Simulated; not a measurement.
How much do the gradients of Ca₄Mg₃H₁₄ depend on the method?

Cell: a Materials Project structure (computed, not necessarily an observed phase).

```cif
data_Ca4Mg3H14
_symmetry_space_group_name_H-M 'P-62m'
_symmetry_Int_Tables_number 189
_cell_length_a 6.2395
_cell_length_b 6.2395
_cell_length_c 6.8603
_cell_angle_alpha 90.000
_cell_angle_beta 90.000
_cell_angle_gamma 120.000
loop_
_atom_site_label
_atom_site_type_symbol
_atom_site_symmetry_multiplicity
_atom_site_Wyckoff_symbol
_atom_site_fract_x
_atom_site_fract_y
_atom_site_fract_z
Ca1 Ca 2 e 0.0000 0.0000 0.7351
Ca3 Ca 2 d 0.6667 0.3333 0.5000
Mg Mg 3 f 0.4463 0.4463 0.0000
H8 H 6 i 0.3887 0.3887 0.7237
H14 H 3 g 0.7372 0.7372 0.5000
H17 H 3 f 0.7707 0.7707 0.0000
H20 H 2 c 0.6667 0.3333 0.0000
```

One atom of each set is listed.

First run. All values are calculated (DFT, PBE, plane waves and PAW, scalar-relativistic, 420 eV cutoff, Γ-centred 5×5×4 k-points, Fermi–Dirac smearing 0.02 eV), not measured.

```tsv
site	V_zz (10²¹ V/m²)	η
Ca1	-1.33	0.00
Ca3	2.45	0.00
Mg	1.79	0.24
H8	0.30	0.08
H14	0.13	0.05
H17	0.21	0.69
H20	-0.72	0.00
```

Second run. The same atoms and settings, except that the functional is r2SCAN and the cutoff is 500 eV.

**Question.** What does the second run give?

**Answer.** 

```csv
site,V_zz,η,change of V_zz
Ca1,-1.29,0.00,+0.04
Ca3,2.47,0.00,+0.02
Mg,1.87,0.22,+0.08
H8,0.30,0.07,0.00
H14,0.13,0.11,0.00
H17,0.21,0.70,0.00
H20,-0.72,0.00,0.00
```

The largest change of V_zz is on Mg, from 1.79 to 1.87. In per cent, |V_zz| changes by -3 to +1 on Ca, +4 on Mg, 0 on H (all sites that start above 0.5).

Of two timed runs behind this (inputs of 21 atoms), the shorter took 21 s of wall time and the longer 47 s, on one thread of Arm Neoverse V2. Launch command: `dft run input.yaml --threads 1 --pin off --max-ram 2560MiB --backend cpu --events-out ev --progress --plain --runs-dir out`. The hosts were shared, and the program was a development build.
